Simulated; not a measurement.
Structure: a 16-atom cell of IrP3 (Im-3) from a materials database, at its r2SCAN minimum. The symmetry is Im-3 (No. 204, cubic); conventional cell a = 8.043 Å, 16.26 Å³ an atom. P has 2 P at 2.24–2.35 Å and 2 Ir at 2.35 Å; Ir has 6 P at 2.35 Å.

```cif
data_structure
_symmetry_space_group_name_H-M 'Im-3'
_symmetry_Int_Tables_number 204
_cell_length_a 8.0432
_cell_length_b 8.0432
_cell_length_c 8.0432
_cell_angle_alpha 90.000
_cell_angle_beta 90.000
_cell_angle_gamma 90.000
_cell_volume 520.35
loop_
_atom_site_label
_atom_site_type_symbol
_atom_site_symmetry_multiplicity
_atom_site_Wyckoff_symbol
_atom_site_fract_x
_atom_site_fract_y
_atom_site_fract_z
_atom_site_occupancy
P1 P 24 g 0.64581 0.00000 0.13925 1
Ir1 Ir 8 c 0.75000 0.25000 0.25000 1
```

The questions ask for values computed with an electronic-structure code on this geometry. The values are computed, non-magnetic, and not measurements.

Q: Is there a gap with PBE, and of what kind?

A: With PBE the valence top lies at Γ and the conduction bottom at Γ–H (0.30 of the way from Γ), 0.12 eV higher; the smallest vertical gap, at Γ–H (0.10 of the way from Γ), is 0.45 eV.

Q: What does r2SCAN give for the gap (4×4×4 mesh)?

A: r2SCAN gives an indirect gap of 0.30 eV, from Γ to Γ–H (0.30 of the way from Γ); the least direct gap is 0.63 eV at Γ–H (0.10 of the way from Γ). The gap differs by +0.18 eV from PBE's.

Q: How does the gap change from PBE to HSE06 (4×4×4)?

A: The HSE06 gap is indirect, 0.72 eV (Γ to Γ–H (0.30 of the way from Γ)), below the direct gap of 1.08 eV at Γ–H (0.10 of the way from Γ). The gap differs by +0.60 eV from PBE's.

Q: What do these levels agree on?

A: r2SCAN covers 30 % of the step from PBE to HSE06. Among these functionals the gap stays indirect.

Where an edge lies off the special points, it is a point of the mesh or the k point where a search put PBE's edge or least direct gap, reused for the other functionals, whose own edges may lie a little apart.

Time and hardware: 6 timed runs behind this (inputs of 16 atoms) needed 15 s to 2.7 min of wall time each (median 20 s), on one NVIDIA H100 GPU, with 2 threads of AMD EPYC 7R13 (Zen 3). Among them: PBE relaxation, 15 s; r2SCAN single point, 17 s; r2SCAN relaxation, 17 s; PBE band structure, 25 s; HSE06 single point, 2.7 min. This isn't a like-for-like benchmark. The hosts were shared, and the program was a development build.
